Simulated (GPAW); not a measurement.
# Cu2O (Cuprite) (Pn-3m) in GPAW: further runs

Aim: see how the results for Cu2O (Cuprite) move with the level of theory and the settings. Levels: BP86+D3, vdW-DF-cx. Tasks: equation of state.

Program: GPAW 26.7.0. These are calculated values, not measurements. Logs are shortened: lines on timing, memory, paths and dates and some standing lists are left out, and cuts for length are marked. The log counts tension as positive stress, the text compression.

**Experimental background.**

From “Phonons, Nature of Bonding and Their Relation to Anomalous Thermal Expansion Behavior of M2O (M=Au, Ag, Cu)”, 2013, arxiv:1311.4701, for a bulk crystal of Cu2O: bulk modulus 112 GPa.

How close the calculation comes is told below.

### Step 1. Starting point

Symmetry: Pn-3m, No. 224, cubic system. Conventional cell: a = 4.260 Å, b = 4.260 Å, c = 4.260 Å, α = 90.00°, β = 90.00°, γ = 90.00°. Cu (site symmetry -3m) is surrounded by 2 O at 1.84 Å. O (site symmetry -43m) is surrounded by 4 Cu at 1.84 Å.

### Step 2. Equation of state, BP86+D3

Input file run.py:

```python
from ase.calculators.mixing import SumCalculator
from ase.eos import EquationOfState
from ase.io import Trajectory, read
from ase.units import GPa
from dftd3.ase import DFTD3
from gpaw import GPAW, PW, setup_paths

setup_paths.insert(0, '.')

atoms = read('Cu2O.cif')

traj = Trajectory('eos.traj', 'w')
volumes, energies = [], []
for x in [0.94, 0.96, 0.98, 1.0, 1.02, 1.04, 1.06]:
    a = atoms.copy()
    a.set_cell(atoms.cell * x**(1 / 3), scale_atoms=True)
    calc = GPAW(mode=PW(800),
                xc='GGA_X_B88+GGA_C_P86',
                kpts={'size': (5, 5, 5), 'gamma': True},
                occupations={'name': 'fermi-dirac', 'width': 0.05},
                nbands=51,
                convergence={'density': 1e-05, 'energy': 1e-05},
                maxiter=150,
                txt=f'eos-{x:.2f}.txt')
    a.calc = SumCalculator([calc, DFTD3(method='bp', damping='d3zero')])
    energies.append(a.get_potential_energy())
    volumes.append(a.get_volume())
    p = -a.get_stress()[:3].mean() / GPa
    calc.write(f'eos-{x:.2f}.gpw')
    traj.write(a)
    print(f'{x:.2f} {volumes[-1]:10.4f} A^3 {energies[-1]:14.6f} eV {p:9.3f} GPa', flush=True)

v0, e0, B = EquationOfState(volumes, energies, eos='birchmurnaghan').fit()
print(f'V0 = {v0:.4f} A^3, E0 = {e0:.6f} eV, B0 = {B / GPa:.2f} GPa')
```

Input file Cu2O.cif:

```cif
data_Cu2O
_cell_length_a 4.26000000
_cell_length_b 4.26000000
_cell_length_c 4.26000000
_cell_angle_alpha 90.00000000
_cell_angle_beta 90.00000000
_cell_angle_gamma 90.00000000
_space_group_name_H-M_alt 'Pn-3m'
_space_group_name_Hall 'P 4n 2 3 -1n'
_space_group_IT_number 224
loop_
_space_group_symop_operation_xyz
'x,y,z'
'-y+1/2,x+1/2,z+1/2'
'-x,-y,z'
'y+1/2,-x+1/2,z+1/2'
'x,-y,-z'
'-y+1/2,-x+1/2,-z+1/2'
'-x,y,-z'
'y+1/2,x+1/2,-z+1/2'
'z,x,y'
'z+1/2,-y+1/2,x+1/2'
'z,-x,-y'
'z+1/2,y+1/2,-x+1/2'
'-z,x,-y'
'-z+1/2,-y+1/2,-x+1/2'
'-z,-x,y'
'-z+1/2,y+1/2,x+1/2'
'y,z,x'
'x+1/2,z+1/2,-y+1/2'
'-y,z,-x'
'-x+1/2,z+1/2,y+1/2'
'-y,-z,x'
'-x+1/2,-z+1/2,-y+1/2'
'y,-z,-x'
'x+1/2,-z+1/2,y+1/2'
'-x+1/2,-y+1/2,-z+1/2'
'y,-x,-z'
'x+1/2,y+1/2,-z+1/2'
'-y,x,-z'
'-x+1/2,y+1/2,z+1/2'
'y,x,z'
'x+1/2,-y+1/2,z+1/2'
'-y,-x,z'
'-z+1/2,-x+1/2,-y+1/2'
'-z,y,-x'
'-z+1/2,x+1/2,y+1/2'
'-z,-y,x'
'z+1/2,-x+1/2,y+1/2'
'z,y,x'
'z+1/2,x+1/2,-y+1/2'
'z,-y,-x'
'-y+1/2,-z+1/2,-x+1/2'
'-x,-z,y'
'y+1/2,-z+1/2,x+1/2'
'x,-z,-y'
'y+1/2,z+1/2,-x+1/2'
'x,z,y'
'-y+1/2,z+1/2,x+1/2'
'-x,z,-y'
loop_
_atom_site_label
_atom_site_type_symbol
_atom_site_symmetry_multiplicity
_atom_site_Wyckoff_symbol
_atom_site_fract_x
_atom_site_fract_y
_atom_site_fract_z
_atom_site_occupancy
Cu1 Cu 4 b 0.7500000000 0.2500000000 0.7500000000 1
O1 O 2 a 0.5000000000 0.5000000000 0.5000000000 1
```

Potentials or basis: PAW data sets generated in the run's folder for this functional, pw.

Started as:

```
$ gpaw-setup -f GGA_X_B88+GGA_C_P86 Cu O
$ OMP_NUM_THREADS=1 python run.py
```

Output:

```text
__  _  _
 | _ |_)|_||  |
 |__||  | ||/\| - 26.7.0

Input parameters:
  mode=PW(ecut=800.0),
  convergence={'density': 1e-05, 'energy': 1e-05},
  kpts=MonkhorstPack(size=(5, 5, 5), gamma=True),
  maxiter=150,
  nbands=51,
  occupations=Occupations(name='fermi-dirac', width=0.05),
  xc=XC(name='GGA_X_B88+GGA_C_P86')

Diagonalizing LCAO Hamiltonian
Converting LCAO to pw mode
    .---------.
   /|         |
  / | Cu      |
 *  |         |
 |  |  O CuCu |
 |  .---------.
 | /Cu       /
 |/         /
 O---------*

Atoms  # Å, Bohr magnetons
|   | symbol |        x |        y |        z |    initial magnetic moments |
|---|--------|----------|----------|----------|-----------------------------|
| 0 |     Cu | 3.129778 | 1.043259 | 3.129778 | ( 0.0000,  0.0000,  0.0000) |
| 1 |     Cu | 1.043259 | 1.043259 | 1.043259 | ( 0.0000,  0.0000,  0.0000) |
| 2 |     Cu | 1.043259 | 3.129778 | 3.129778 | ( 0.0000,  0.0000,  0.0000) |
| 3 |     Cu | 3.129778 | 3.129778 | 1.043259 | ( 0.0000,  0.0000,  0.0000) |
| 4 |      O | 2.086518 | 2.086518 | 2.086518 | ( 0.0000,  0.0000,  0.0000) |
| 5 |      O | 0.000000 | 0.000000 | 0.000000 | ( 0.0000,  0.0000,  0.0000) |

Unit cell  # Å
| periodic |        x |        y |        z |  lengths |    angles |
|----------|----------|----------|----------|----------|-----------|
|      yes | 4.173037 | 0.000000 | 0.000000 | 4.173037 | 90.000000 |
|      yes | 0.000000 | 4.173037 | 0.000000 | 4.173037 | 90.000000 |
|      yes | 0.000000 | 0.000000 | 4.173037 | 4.173037 | 90.000000 |

Number of symmetries: 24
Symmetry operations  # r_c * U_cc + t_c -> r_c
|    | kind |            matrix            |
|----|------|------------------------------|
|  0 |  E   |  1, 0, 0,  0, 1, 0,  0, 0, 1 |
|  1 |  σ   |  1, 0, 0,  0, 0, 1,  0, 1, 0 |
|  2 |  σ   |  1, 0, 0,  0, 0,-1,  0,-1, 0 |
|  3 |  C2  |  1, 0, 0,  0,-1, 0,  0, 0,-1 |
|  4 |  σ   |  0, 1, 0,  1, 0, 0,  0, 0, 1 |
|  5 |  C3  |  0, 1, 0,  0, 0, 1,  1, 0, 0 |
|  6 |  C3  |  0, 1, 0,  0, 0,-1, -1, 0, 0 |
|  7 |  S4  |  0, 1, 0, -1, 0, 0,  0, 0,-1 |
|  8 |  C3  |  0, 0, 1,  1, 0, 0,  0, 1, 0 |
|  9 |  σ   |  0, 0, 1,  0, 1, 0,  1, 0, 0 |
| 10 |  S4  |  0, 0, 1,  0,-1, 0, -1, 0, 0 |
| 11 |  C3  |  0, 0, 1, -1, 0, 0,  0,-1, 0 |
| 12 |  C3  |  0, 0,-1,  1, 0, 0,  0,-1, 0 |
| 13 |  σ   |  0, 0,-1,  0, 1, 0, -1, 0, 0 |
| 14 |  S4  |  0, 0,-1,  0,-1, 0,  1, 0, 0 |
| 15 |  C3  |  0, 0,-1, -1, 0, 0,  0, 1, 0 |
| 16 |  S4  |  0,-1, 0,  1, 0, 0,  0, 0,-1 |
| 17 |  C3  |  0,-1, 0,  0, 0, 1, -1, 0, 0 |
| 18 |  C3  |  0,-1, 0,  0, 0,-1,  1, 0, 0 |
| 19 |  σ   |  0,-1, 0, -1, 0, 0,  0, 0, 1 |
| 20 |  C2  | -1, 0, 0,  0, 1, 0,  0, 0,-1 |
| 21 |  S4  | -1, 0, 0,  0, 0, 1,  0,-1, 0 |
| 22 |  S4  | -1, 0, 0,  0, 0,-1,  0, 1, 0 |
| 23 |  C2  | -1, 0, 0,  0,-1, 0,  0, 0, 1 |

BZ-sampling:
  Number of BZ points: 125
  Number of IBZ points: 10

  Monkhorst-Pack size: [5, 5, 5]
  Monkhorst-Pack shift: [0, 0, 0]

K-points  # in reciprocal-cell coordinates
|   |                                coordinates |     weight |
|---|--------------------------------------------|------------|
| 0 | (  0.00000000,   0.00000000,   0.00000000) | 0.00800000 |
| 1 | (  0.20000000,   0.00000000,   0.00000000) | 0.04800000 |
| 2 | (  0.20000000,   0.20000000,   0.00000000) | 0.09600000 |
| 3 | (  0.20000000,   0.20000000,   0.20000000) | 0.06400000 |
| 4 | (  0.40000000,   0.00000000,   0.00000000) | 0.04800000 |
| 5 | (  0.40000000,   0.20000000,   0.00000000) | 0.19200000 |
| 6 | (  0.40000000,   0.20000000,   0.20000000) | 0.19200000 |
| 7 | (  0.40000000,   0.40000000,   0.00000000) | 0.09600000 |
| 8 | (  0.40000000,   0.40000000,   0.20000000) | 0.19200000 |
| 9 | (  0.40000000,   0.40000000,   0.40000000) | 0.06400000 |

Plane wave coefficients: 3759
Cutoff: 800.0 eV

Spin-components: 1 (collinear spins)
Bands:           51
Projectors:      34
Spin-degeneracy: 2
Datatype:        complex128

Parallelization:
  kpt:    1
  domain: 1
  band:   1

Density:
  Valence electrons: 56.0
  Components: 1
  Grid points: [28 28 28]
  Charge: 0.0  # |e|

Potential:
  Grid points: [28 28 28]

species:
  Cu:
    name:    Copper
    Z:       29.0
    valence: 11
    core:    18
    charge:  0.0  # [|e|]
    compensation charges:
      type: gauss
      rc: 0.33  # [Å]
      lmax: 2
    cutoffs:
      filter: 2.06  # [Å]
      core: 2.43  # [Å]
    projectors
    | kind |    occ | energy [eV] | rcut [Å] |
    |------|--------|-------------|----------|
    |   4s |  1.000 |      -4.797 |    1.164 |
    |   4p |  0.000 |      -0.763 |    1.164 |
    |   3d | 10.000 |      -5.205 |    1.058 |
    |    s |        |      22.415 |    1.164 |
    |    p |        |      26.448 |    1.164 |
    |    d |        |      22.007 |    1.058 |

    Using partial waves for Cu as LCAO basis

  O:
    name:    Oxygen
    Z:       8.0
    valence: 6
    core:    2
    charge:  0.0  # [|e|]
    compensation charges:
      type: gauss
      rc: 0.21  # [Å]
      lmax: 2
    cutoffs:
      filter: 1.17  # [Å]
      core: 0.83  # [Å]
    projectors
    | kind |    occ | energy [eV] | rcut [Å] |
    |------|--------|-------------|----------|
    |   2s |  2.000 |     -24.056 |    0.688 |
    |   2p |  4.000 |      -9.125 |    0.598 |
    |    s |        |       3.155 |    0.688 |
    |    p |        |      18.087 |    0.598 |
    |    d |        |       0.000 |    0.619 |

    Using partial waves for O as LCAO basis

Reference energy: -184227.629811  # eV

eigensolver:
  PPCG
  Converge bands: occupied
  niter=2

density mixing:
  MSR1-Mixer
  Pratt-step length: 0.05
  Maximum mixing coefficient: 0.75
  Old densities: 10
  SVD Regularization: 0.005
  Good broyden scale: 1.0
  Trust region scale: 1.0
  Backstep threshold: 4.0
  History deletion threshold: 6.0
  Fourier metric: weight=20.0, sigma=0.015

occupation numbers:
  Fermi-Dirac:
    width: 0.0500  # eV

poisson solver:
  ecut: 6400.0  # eV

xc functional:
  name: GGA_X_B88+GGA_C_P86 with 2 nearest neighbor stencil

convergence criteria:
[... 6 lines left out ...]
|iter     | |      energy | eigst |  dens |
|---------|-|-------------|-------|-------|
|iter:   1| |  -32.557493 | +0.46 |       |
|iter:   2| |  -30.345351 | -1.48 | -0.99 |
|iter:   3| |  -26.883047 | -1.10 | -1.09 |
|iter:   4| |  -26.829117 | -2.97 | -1.75 |
|iter:   5| |  -26.796326 | -3.26 | -1.90 |
|iter:   6| |  -26.795265 | -4.44 | -2.67 |
|iter:   7| |  -26.795221 | -5.74 | -3.17 |
|iter:   8| |  -26.795224c| -5.85 | -3.64 |
|iter:   9| |  -26.795219c| -6.74 | -4.10 |
|iter:  10| |  -26.795219c| -7.45c| -4.55 |
|iter:  11| |  -26.795219c| -7.52c| -4.78 |
|iter:  12| |  -26.795219c| -8.27c| -5.93c|

Converged in 12 steps
Energy contributions relative to reference atoms: (reference = -184227.629811)

Energy contributions:
  Kinetic:           7.042548
  Coulomb:         -13.943273
  Zero:              0.741524
  External:          0.000000
  Xc:              -20.636008
  Entropy:          -0.000021
  Spinorbit:         0.000000
  ----------------------------
  Free energy:     -26.795230
  Extrapolated:    -26.795219

dipole moment: (-11.682238, -11.682238, -11.682238)  # |e|*Ang

Fermi level: 6.369
Eigenvalues  # (at kpt = [0.000, 0.000, 0.000])
| band index |      eig [eV] | occ [0-2] |
|------------|---------------|-----------|
|          0 |       -14.683 |     2.000 |
|        ... |               |           |
|         20 |         4.018 |     2.000 |
|         21 |         4.018 |     2.000 |
|         22 |         4.239 |     2.000 |
|         23 |         4.239 |     2.000 |
|         24 |         4.239 |     2.000 |
|         25 |         5.967 |     1.999 |
[... 8 lines left out ...]
|         34 |        15.487 |     0.000 |
|         35 |        15.487 |     0.000 |
|        ... |               |           |
|         50 |        30.084 |     0.000 |

Gap: 0.727 eV
Transition (v -> c):
  (s=0, k=0, n=27, [0.00, 0.00, 0.00]) -> (s=0, k=0, n=28, [0.00, 0.00, 0.00])
No difference between direct/indirect transitions

Stress tensor  # eV/Ang^3
|         x |         y |         z |
|-----------|-----------|-----------|
| -0.091001 |  0.000000 |  0.000000 |
|  0.000000 | -0.091001 | -0.000000 |
|  0.000000 | -0.000000 | -0.091001 |

# Writing to eos-0.94.gpw (mode='')
```

Run time: 3.8 min. Hardware: 1 thread of Intel Xeon Platinum 8375C at 2.90GHz (Ice Lake), shared host; peak memory 0.37 GiB.

Results:

| Quantity | Value |
| --- | --- |
| Equilibrium volume | 12.95 Å³/atom |
| Bulk modulus | 113 GPa |
| Pressure derivative of the bulk modulus | 5.1 (rough: it moves with the points fitted) |

Energy against volume, from the lowest point:
```csv
volume (Å³/atom),energy (meV/atom)
12.112,21.98
12.369,10.06
12.627,2.95
12.885,0.00
13.142,0.82
13.400,4.87
13.658,11.95
```

Caveat: with these Cu and Au data sets, volumes or pressures lay over 1.5 % or 2 GPa off other programs in two to four cells of ten; the run has no spin polarisation.

### Step 3. Equation of state, vdW-DF-cx

Input file run.py:

```python
from ase.eos import EquationOfState
from ase.io import Trajectory, read
from ase.units import GPa
from gpaw import GPAW, PW

atoms = read('Cu2O.cif')

traj = Trajectory('eos.traj', 'w')
volumes, energies = [], []
for x in [0.94, 0.96, 0.98, 1.0, 1.02, 1.04, 1.06]:
    a = atoms.copy()
    a.set_cell(atoms.cell * x**(1 / 3), scale_atoms=True)
    calc = GPAW(mode=PW(800),
                xc={'name': 'vdW-DF-cx', 'backend': 'libvdwxc'},
                kpts={'size': (5, 5, 5), 'gamma': True},
                occupations={'name': 'fermi-dirac', 'width': 0.05},
                nbands=51,
                convergence={'density': 1e-05, 'energy': 1e-05},
                maxiter=150,
                txt=f'eos-{x:.2f}.txt')
    a.calc = calc
    energies.append(a.get_potential_energy(force_consistent=True))
    volumes.append(a.get_volume())
    calc.write(f'eos-{x:.2f}.gpw')
    traj.write(a)
    print(f'{x:.2f} {volumes[-1]:10.4f} A^3 {energies[-1]:14.6f} eV', flush=True)

v0, e0, B = EquationOfState(volumes, energies, eos='birchmurnaghan').fit()
print(f'V0 = {v0:.4f} A^3, E0 = {e0:.6f} eV, B0 = {B / GPa:.2f} GPa')
```

Input file Cu2O.cif:

```cif
data_Cu2O
_cell_length_a 4.26000000
_cell_length_b 4.26000000
_cell_length_c 4.26000000
_cell_angle_alpha 90.00000000
_cell_angle_beta 90.00000000
_cell_angle_gamma 90.00000000
_space_group_name_H-M_alt 'P1'
_space_group_name_Hall 'P 1'
_space_group_IT_number 1
loop_
_space_group_symop_operation_xyz
'x,y,z'
loop_
_atom_site_label
_atom_site_type_symbol
_atom_site_symmetry_multiplicity
_atom_site_Wyckoff_symbol
_atom_site_fract_x
_atom_site_fract_y
_atom_site_fract_z
_atom_site_occupancy
Cu1 Cu 1 a 0.7500000000 0.2500000000 0.7500000000 1
Cu2 Cu 1 a 0.7500000000 0.7500000000 0.2500000000 1
Cu3 Cu 1 a 0.2500000000 0.7500000000 0.7500000000 1
Cu4 Cu 1 a 0.2500000000 0.2500000000 0.2500000000 1
O1 O 1 a 0.5000000000 0.5000000000 0.5000000000 1
O2 O 1 a 0.0000000000 0.0000000000 0.0000000000 1
```

Potentials or basis: GPAW PAW data sets (gpaw-data 1.2.1), pw.

Started as:

```
$ OMP_NUM_THREADS=1 python run.py
```

It took 4 min on 1 thread of Intel Xeon Platinum 8375C at 2.90GHz (Ice Lake), shared host; peak memory 0.44 GiB.

Results (log left out):

* Equilibrium volume: 13.24 Å³/atom
* Bulk modulus: 118 GPa
* Pressure derivative of the bulk modulus: 4.8

Energy against volume, from the lowest point:
| volume (Å³/atom) | energy (meV/atom) |
| --- | --- |
| 12.112 | 41.87 |
| 12.369 | 23.84 |
| 12.627 | 11.24 |
| 12.885 | 3.44 |
| 13.142 | 0.00 |
| 13.400 | 0.34 |
| 13.658 | 4.20 |

Caveat: with these Cu and Au data sets, volumes or pressures lay over 1.5 % or 2 GPa off other programs in two to four cells of ten; the PAW data sets were made with another functional, which shifts forces and pressure a little; the run has no spin polarisation.

### Step 4. Comparison with measurements

Step 2. Against the measured bulk modulus of Cu2O, 112 GPa (quoted in “Phonons, Nature of Bonding and Their Relation to Anomalous Thermal Expansion Behavior of M2O (M=Au, Ag, Cu)”, 2013, arxiv:1311.4701), the calculated 113 GPa is off by +0.6 %. The fit is for a static lattice scaled at fixed shape and fixed fractional positions.

Step 3. A measured bulk modulus of Cu2O is 112 GPa (quoted in “Phonons, Nature of Bonding and Their Relation to Anomalous Thermal Expansion Behavior of M2O (M=Au, Ag, Cu)”, 2013, arxiv:1311.4701); the calculated 118 GPa misses it by +5.2 %. The fit is for a static lattice scaled at fixed shape and fixed fractional positions.
